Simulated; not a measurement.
Crystal: MoS2.

```xyz
3
Lattice="1.5800 0.9122 6.1500 -1.5800 0.9122 6.1500 0.0000 -1.8244 6.1500" Properties=species:S:1:pos:R:3 pbc="T T T"
Mo    0.0000    0.0000    0.0000
S     0.0000    0.0000    7.6936
S     0.0000    0.0000    4.6125
```

Measurements of this composition are mostly on another form, of space group No. 194.

* Program: an electronic-structure code
* Task: relaxation of cell and atoms
* Functional: BLYP
* Potentials or basis: built-in PAW
* Cutoff: 420 eV (not typed: the program's choice for these potentials)
* k mesh: 10 × 10 × 10
* Occupations: fermi-dirac, width 0.05 eV
* Spin: no spin polarisation

At the start: volume 17.73 Å³/atom.

**Question.** How do energy, volume and symmetry change on relaxing?

**Answer.** It ends after 25 steps and the volume is 29.41 Å³/atom (+65.9 %); space group R3m (No. 160, to 0.05 Å).

The path:
| step | energy change (eV) | largest force (eV/Å) | volume (Å³) |
| --- | --- | --- | --- |
| 1 | 0.0000 | 0.9333 | 53.18 |
| 2 | -0.1835 | 0.3512 | 61.12 |
| 3 | -0.2242 | 0.0982 | 61.57 |
| 4 | -0.2375 | 0.0100 | 63.10 |
| 5 | -0.2428 | 0.0086 | 65.49 |
| 6 | -0.2429 | 0.0021 | 65.81 |
| 7 | -0.2514 | 0.0023 | 65.81 |
| 8 | -0.2569 | 0.0076 | 68.01 |
| 9 | -0.2608 | 0.0967 | 70.72 |
| 10 | -0.2629 | 0.0152 | 72.70 |
| 11 | -0.2632 | 0.0010 | 73.40 |
| 12 | -0.2631 | 0.0070 | 74.22 |
| 13 | -0.2632 | 0.0001 | 74.13 |
| 14 | -0.2660 | 0.0004 | 74.13 |
| 15 | -0.2676 | 0.0520 | 76.36 |
| 16 | -0.2691 | 0.0378 | 78.93 |
| 17 | -0.2693 | 0.0602 | 81.66 |
| 18 | -0.2695 | 0.0007 | 81.64 |
| 19 | -0.2710 | 0.0005 | 81.64 |
| 20 | -0.2715 | 0.0059 | 83.00 |
| 21 | -0.2719 | 0.0274 | 85.07 |
| 22 | -0.2719 | 0.0549 | 87.83 |
| 23 | -0.2721 | 0.0022 | 87.68 |
| 24 | -0.2720 | 0.0003 | 88.23 |
| 25 | -0.2728 | 0.0004 | 88.23 |

Final structure:
```
Mo S
1.0
     1.63140    0.94189    9.56991
    -1.63140    0.94189    9.56991
     0.00000   -1.88378    9.56991
Mo S
1 2
Direct
  0.00011 0.00011 0.00011
  0.38797 0.38797 0.38797
  0.27892 0.27892 0.27892
```

Caveat: the volume moved by over 15 %; the plane-wave basis is chosen anew once the cell has moved, so the energies of steps on either side of that aren't comparable; the PAW data sets come from PBE, with cores solved anew for the run's functional, which leaves a small shift of forces and pressure.

The BLYP cell relaxation behind this (3 atoms in its input) took 3 min (wall time) on 2 threads of AMD EPYC 7R43 (Zen 3), with a peak memory of 0.59 GiB. The command was `dft run input.yaml --threads 2 --pin off --max-ram 5632MiB --backend cpu --events-out ev --progress --plain --runs-dir out`. The host was shared, so the time is rough. The program was a development build.
